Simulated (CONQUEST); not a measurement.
# Mg2Ge under changes of volume

One of the cells (21.621 Å³/atom); the others are scaled copies at fixed shape and fractional positions:

```
CELL_PARAMETERS angstrom
4.50993 0.00000 0.00000
0.00000 4.50993 0.00000
0.00000 0.00000 6.37800
ATOMIC_POSITIONS crystal
Ge 0.00000 0.00000 0.00000
Ge 0.50000 0.50000 0.50000
Mg 0.00000 0.50000 0.25000
Mg 0.50000 0.00000 0.75000
Mg 0.00000 0.50000 0.75000
Mg 0.50000 0.00000 0.25000
```

```yaml
Program: CONQUEST 1.3
Functional: LDA
Potentials_or_basis: PseudoDojo NC LDA, DZP, grid of 48 × 48 × 60 points
k_mesh: 6 × 6 × 4
Occupations: fermi-dirac, width 0.05 eV
Spin: no spin polarisation
```

```tsv
volume (Å³/atom)	energy over the lowest point (meV/atom)	pressure (GPa)	gap on the mesh (eV)
20.324	?	?	?
20.756	6.16	2.2	0.07
21.188	1.70	1.1	0.09
21.621	0.00	0.2	0.11
22.053	0.90	-0.8	0.13
22.486	4.37	-1.8	0.15
22.918	9.92	-2.4	0.16
```

Question: What does the run at 20.324 Å³/atom give?

Answer: Energy over the lowest point 14.02 meV/atom; pressure 3.6 GPa; gap on the mesh 0.05 eV.

Worked out: A Birch-Murnaghan fit of order 3 (a polynomial in V^(-2/3)) to the other rows has its minimum at 21.68 Å³/atom with B0 = V·E''(V) = 48 GPa (rough, since the energies scatter). It gives 13.70 meV/atom at 20.324 Å³/atom, against the run's 14.02, and -dE/dV = 3.4 GPa, against 3.6.

Energies are extrapolated to zero smearing.

Caveats: the basis of atomic orbitals isn't converged, which shifts pressures, moduli and gaps; the run breaks the cell's symmetry a little (some runs).

A mesh can miss the band edges. Spin-orbit coupling on Ge is left out.

Timing: 7 timed runs behind this (LDA equation of state) took 1.9 to 2.7 min of wall time each (median 2.1 min), on one thread of AMD EPYC 7R43 (Zen 3). Launch command: `OMP_NUM_THREADS=1 Conquest`. The hosts were shared, so the times are rough.
